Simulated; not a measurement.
LiAlGeO4 — Al-27 NMR of the central transition

Cell: a computed structure from the Materials Project (it need not be an observed phase), taken as it stands.

```cif
data_LiAlGeO4
_symmetry_space_group_name_H-M 'R3:H'
_symmetry_Int_Tables_number 146
_cell_length_a 13.7695
_cell_length_b 13.7695
_cell_length_c 9.1745
_cell_angle_alpha 90.000
_cell_angle_beta 90.000
_cell_angle_gamma 120.000
loop_
_atom_site_label
_atom_site_type_symbol
_atom_site_symmetry_multiplicity
_atom_site_Wyckoff_symbol
_atom_site_fract_x
_atom_site_fract_y
_atom_site_fract_z
Li1 Li 9 b 0.1897 0.9796 0.7511
Li4 Li 9 b 0.8101 0.0201 0.2498
Al7 Al 9 b 0.4526 0.1377 0.4152
Al10 Al 9 b 0.8045 0.0152 0.5826
Ge13 Ge 9 b 0.5480 0.8629 0.5842
Ge16 Ge 9 b 0.1964 0.9849 0.4167
O19 O 9 b 0.3318 0.0038 0.4160
O22 O 9 b 0.6685 0.9958 0.5847
O25 O 9 b 0.9247 0.7954 0.7499
O28 O 9 b 0.0755 0.2051 0.2509
O31 O 9 b 0.2122 0.1191 0.4316
O34 O 9 b 0.7870 0.8799 0.5676
O37 O 9 b 0.2161 0.7639 0.7338
O40 O 9 b 0.7833 0.2355 0.2658
```

One atom of each set is listed; the run and its k-mesh use a cell of 42 atoms with edges of 8.52, 8.52, 8.52 Å.

The numbers come from a DFT calculation (r2SCAN, plane waves and PAW, scalar-relativistic, 500 eV cutoff, Γ-centred 3×3×3 k-points, Fermi–Dirac smearing 0.02 eV).

Al-27 has I = 5/2 and Q = 146.6 mb (Pyykkö 2018); at 28.2 T its Larmor frequency is ν₀ = 313.1 MHz. Only the quadrupole interaction is simulated: positions count from each site's isotropic chemical shift, and J coupling is left out, as are shift anisotropy and dipolar coupling, which fast spinning averages.

Task: Give C_Q, η, the quadrupolar product P_Q = |C_Q|(1 + η²/3)^½, the second-order isotropic shift and the breadth of the pattern (fast magic-angle spinning) for each Al site.

Result: 

| site | first shell | C_Q (MHz) | η | P_Q (MHz) | δ_QIS (ppm) | breadth (kHz) |
| --- | --- | --- | --- | --- | --- | --- |
| Al7 | 4 O at 1.75–1.77 Å | -2.32 | 0.64 | 2.47 | -0.373 | 0.270 |
| Al10 | 4 O at 1.75–1.76 Å | 2.96 | 0.93 | 3.36 | -0.690 | 0.480 |

δ_QIS = −(ν_Q²/30ν₀²)[I(I+1) − 3/4](1 + η²/3) × 10⁶ ppm with ν_Q = 3|C_Q|/[2I(2I−1)]; it falls as 1/B₀² in ppm, and the breadth as 1/B₀ in kHz.

With these PAW files V_zz is typically within 2 to 3 % of all-electron values, but misses above 10 % occur on Al.

Run time: the run behind this (42 atoms in its input) took 88 s on one thread of Intel Xeon Platinum 8488C (Sapphire Rapids). The command was `dft run input.yaml --threads 1 --pin off --max-ram 2560MiB --backend cpu --events-out ev --progress --plain --runs-dir out`. The host was shared, so the time is rough. The program was a development build.
